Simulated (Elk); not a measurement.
Deep levels in K

```
K
1.0
    -2.20811    2.20811    8.04587
     2.20811   -2.20811    8.04587
     2.20811    2.20811   -8.04587
K
2
Direct
  0.25000 0.75000 0.50000
  0.50000 0.50000 0.00000
```

Atom numbers follow the list: K1, K2.

Structure from Materials Project entry mp-1180961 (possibly hypothetical), not relaxed further.

These are results of DFT, PBE, all-electron APW+lo, Dirac cores, scalar-relativistic bands in Elk 11.2.3 with local patches, not measurements.

Numerical set-up: a Γ-centred 9×9×9 k mesh, Fermi–Dirac smearing of 0.0544 eV, R·Kmax = 8 on the mean sphere radius, lmax = 10, no spin polarisation; local orbitals for empty d or f shells were added to the species files; no run of a second program bears this one out, and levels, gaps and moments can depend on Elk's basis and start.

Levels are Kohn–Sham eigenvalues in eV below the Fermi level. Cores are solved by the Dirac equation on point nuclei, without Breit or QED terms; the bands are scalar-relativistic. These are initial-state values: measured binding energies are usually larger (except deep s levels of the heaviest atoms), while splittings and shifts carry over better.

(1) List the core levels of K1.

(2) What are the spin–orbit splittings of the core shells of K1?

Results:

(1) 1s 3518.7, 2s 350.23, 2p1/2 278.87, 2p3/2 275.98.

(2) 2p 2.9 eV.

Timing: the Elk run behind this (2 atoms in its input) took 30 min of wall time on one thread of Arm Neoverse N1. Launch command: `OMP_NUM_THREADS=1 elk`. The host was shared with other jobs, which can slow a run.
